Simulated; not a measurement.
# Pt: a trigonal deformation path

An exercise on one series of results from a longer session: the logs are not shown, and one member is left open.

The COD entry's cell or inner coordinates are ideal or old and differ from later refinements, so a difference from it is no clean test against experiment.

Computed with an electronic-structure code (DFT PBE, scalar-relativistic, plane waves, PAW, unless a step's input says otherwise).

### The structure to begin with

It takes space group Fm-3m (No. 225, cubic). Conventional cell: a = 3.916 Å, b = 3.916 Å, c = 3.916 Å, α = 90.00°, β = 90.00°, γ = 90.00°. Pt (site symmetry m-3m) has 12 Pt at 2.77 Å in its first shell of neighbours.

Structure file:

```
CELL_PARAMETERS angstrom
0.00000 1.95790 1.95790
1.95790 0.00000 1.95790
1.95790 1.95790 0.00000
ATOMIC_POSITIONS crystal
Pt 0.00000 0.00000 0.00000
```

No relaxation comes first: the listed cell is the starting point.

### The reference cell

The reference gives a free energy of -12523.0038 eV, pressure 11.56 GPa, largest force 0.000 eV/Å and gap on the mesh none (metal). It was computed beforehand with the settings of the runs below.

Set-up of the first run:

At fixed volume and fractional coordinates, lengths along (0.577, 0.577, 0.577) are scaled against those across it; ρ is that ratio over its starting value.

Input file input.yaml:

```yaml
crystal:
  lattice:
    - [-0.8222664745, 1.6445329491, 1.6445329491]
    - [1.6445329491, -0.8222664745, 1.6445329491]
    - [1.6445329491, 1.6445329491, -0.8222664745]
  atoms:
    - { symbol: Pt, position: [0.0, 0.0, 0.0] }
basis:
  ecutwfc: 420
kpoints:
  mp_grid: { grid: [24, 24, 24] }
hamiltonian:
  xc: pbe
scf:
  occupations: { method: gaussian, width: 0.15 }
output:
  forces: true
  stress: true
  eigenvalues: true
```

Command:

```
$ dft run input.yaml --threads 1 --pin off --max-ram 2560MiB --backend cpu --events-out ev --progress --plain --runs-dir out
```

Among the steps run: ρ = 0.500; Point ρ = 2.000; ρ = 0.710; At ρ = 1.410; Point ρ = 0.600; ρ = 0.850; At ρ = 1.200; ρ = 1.700; ρ = 0.930; Point ρ = 1.080.

One table of the session follows, with a row left open; its other results are not shown here.

The scan, with free energies counted from the undisturbed cell:

| ρ | ΔE (meV/atom) | pressure (GPa) |
| --- | --- | --- |
| 0.500 | 882.5 | 56.6 |
| 0.600 | 842.4 | 52.3 |
| 0.710 | 589.1 | 38.6 |
| 0.850 | 151.2 | 19.0 |
| 0.930 | ? | ? |
| 1.000 | 0.0 | 11.6 |
| 1.080 | 34.3 | 13.5 |
| 1.200 | 217.2 | 23.4 |
| 1.410 | 936.4 | 58.6 |
| 1.700 | 2571.0 | 131.8 |
| 2.000 | 5167.5 | 231.5 |

Estimate the missing values for ρ = 0.930.

Worked estimate for «ΔE (meV/atom)». A straight line through the neighbours (0.850, 151.2) and (1.000, 0.0) gives 151.2 + (0.0 − 151.2) × (0.930 − 0.850) / (1.000 − 0.850) = 70.6; a parabola fitted to 4 rows on both sides gives 30.5.

**Answer.** ΔE (meV/atom): 29.4; pressure (GPa): 13.1. In «ΔE (meV/atom)» the line misses by +41.2 and the parabola by +1.1.

Time and hardware: 9 of the runs behind this (PBE single point) took 5.9 to 47 s of wall time each (median 32 s), on one thread of Arm Neoverse V1 or Intel Xeon at 2.5 GHz (Skylake/Cascade Lake). The hosts were shared, and the program was a development build.
